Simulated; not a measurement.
**Pt vacancy in LaGePt**

Computed with a plane-wave PAW code (scalar-relativistic, PAW set soft_2): PBEsol, no spin polarisation, 420 eV cutoff, k-mesh 3×3×3.

The relaxed host crystal (no gap at this level of theory):

```cif
data_structure
_symmetry_space_group_name_H-M 'P 1'
_symmetry_Int_Tables_number 1
_cell_length_a 8.0561
_cell_length_b 8.0561
_cell_length_c 8.0561
_cell_angle_alpha 149.469
_cell_angle_beta 149.469
_cell_angle_gamma 43.721
_cell_volume 134.56
loop_
_atom_site_label
_atom_site_type_symbol
_atom_site_fract_x
_atom_site_fract_y
_atom_site_fract_z
_atom_site_occupancy
Ge1 Ge 0.66947 0.16947 0.50000 1
Ge2 Ge 0.91947 0.91947 0.00000 1
La1 La 0.24930 0.74930 0.50000 1
La2 La 0.49930 0.49930 0.00000 1
Pt1 Pt 0.83523 0.33523 0.50000 1
Pt2 Pt 0.08523 0.08523 0.00000 1
```

Supercell of 30 atoms, rows of the matrix [[2,-1,1],[-1,-2,-3],[0,2,1]] times the cell vectors; Pt vacancy at (0.835, 0.335, 0.500) in fractions of the cell above. Atoms are relaxed at the host's cell, from a start shaken by 0.05 Å near the defect.

How does the lattice relax around the defect?

Distances from the empty Pt site (Å), by shell of the perfect crystal:

```csv
shell,perfect crystal,"relaxed, charge 0"
3 Ge,2.47,2.42 (2.39 to 2.48)
6 La,3.26 (3.24 to 3.26),3.27 (3.25 to 3.28)
```

```tsv
charge	gap of the cell on the mesh (eV)
0	0.00
```

Formation energy of the neutral defect: 2.26 eV, taking atoms from and to the elements' standard states (no corrections for gases), so it belongs to those chemical potentials alone.

Relaxed cell at charge 0:

```
LaGePt V_Pt charge 0
1.0
    -4.2422    8.4844    0.0000
    -8.4844   -4.2422    0.0000
     6.3633   -2.1211    7.4768
Ge La Pt
10 10 9
Direct
  0.7684 0.8689 0.3383
  0.5658 0.4631 0.3397
  0.3693 0.0715 0.3374
  0.1667 0.6651 0.3373
  0.9724 0.2760 0.3398
  0.3196 0.7177 0.8375
  0.1123 0.3106 0.8334
  0.9199 0.9222 0.8335
  0.7166 0.5192 0.8376
  0.5178 0.1183 0.8372
  0.5465 0.8457 0.4967
  0.3503 0.4507 0.5019
  0.1488 0.0504 0.4965
  0.9475 0.6484 0.4995
  0.7506 0.2506 0.4995
  0.8982 0.2989 0.9993
  0.7043 0.9033 0.0030
  0.4974 0.4991 0.0030
  0.2996 0.0997 0.9993
  0.0989 0.6992 0.9992
  0.7372 0.6377 0.6724
  0.5372 0.2325 0.6694
  0.3308 0.8362 0.6693
  0.1338 0.4341 0.6724
  0.4840 0.8852 0.1696
  0.2843 0.4834 0.1679
  0.0822 0.0839 0.1680
  0.8843 0.6839 0.1697
  0.6840 0.2845 0.1694
```

Caveats: small supercell, so energies and levels can be off by tenths of an eV; one random start near the defect, so other minima are possible.

Wall time of the runs, where recorded: PBEsol single point (30 atoms), 23 s; PBEsol cell relaxation (6 atoms), 95 s; PBEsol relaxation (29 atoms), 5.8 min. They ran on 8 threads of Arm Neoverse V2. Launch command: `dft run input.yaml --threads 8 --pin off --max-ram 14336MiB --backend cpu --events-out ev --progress --plain --runs-dir out`. Each time covers all that its run computed. The machines were shared with other jobs. The program was a development build.
